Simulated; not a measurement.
A crystal relaxed with r2SCAN in a PAW code has space group R3:H (No. 146) and a = 6.921 Å, c = 8.545 Å.

```json
{"atom": "Ag", "site": "9b", "x": "0.3869", "y": "0.1273", "z": "0.1462"}
{"atom": "Xx", "site": "3a", "x": "0.3333", "y": "0.6667", "z": "0.7026"}
{"atom": "I", "site": "3a", "x": "0.3333", "y": "0.6667", "z": "0.1611"}
```

The r2SCAN gap is indirect, 0.97 eV (k = (0.068, 0.354, -0.406) to Γ), below the direct gap of 1.41 eV at Γ. With HSE06 the valence top lies at k = (0.068, 0.354, -0.406) and the conduction bottom at Γ, 1.51 eV higher; the smallest vertical gap, at Γ, is 1.98 eV. Meshes: r2SCAN 6×6×6, HSE06 4×4×4. r2SCAN's ε∞ is 7.4 along x and y, 7.3 along z.

Problem. Which element is Xx?
A. Se
B. Te
C. O
D. S

Solution. D. Xx is S: a 5-atom cell of Ag3SI started from a crystallographic database. Ag is surrounded by 2 S at 2.54–2.58 Å and 2 I at 3.02–3.23 Å; S is surrounded by 6 Ag at 2.54–2.58 Å; I is surrounded by 6 Ag at 3.02–3.23 Å.

Spin-unpolarised throughout; all numbers are computed.

Spin-orbit coupling is left out, which matters wherever the heavy atoms make up the band edges.

Where an edge lies off the special points, it is a point of the mesh or the k point where a search put PBE's edge or least direct gap, reused for the other functionals, whose own edges may lie a little apart.

Coordinates of k points refer to the reciprocal vectors of the primitive cell of the runs.

The meshes of the hybrids are coarse, so their gaps aren't converged to the digits shown.

Run times: 6 of the runs behind this (inputs of 5 atoms) took 15 s to 5.1 min of wall time each (median 33 s), on 2 threads (processor not recorded). Of these: PBE band structure, 19 s; r2SCAN single point, 25 s; PBE relaxation, 41 s; r2SCAN relaxation, 83 s. Launch command: `dft run input.yaml --threads 2 --pin off --max-ram 29491MiB --backend cpu --events-out ev --progress --plain --runs-dir out`. Each time covers all that its run computed. The program was a development build.
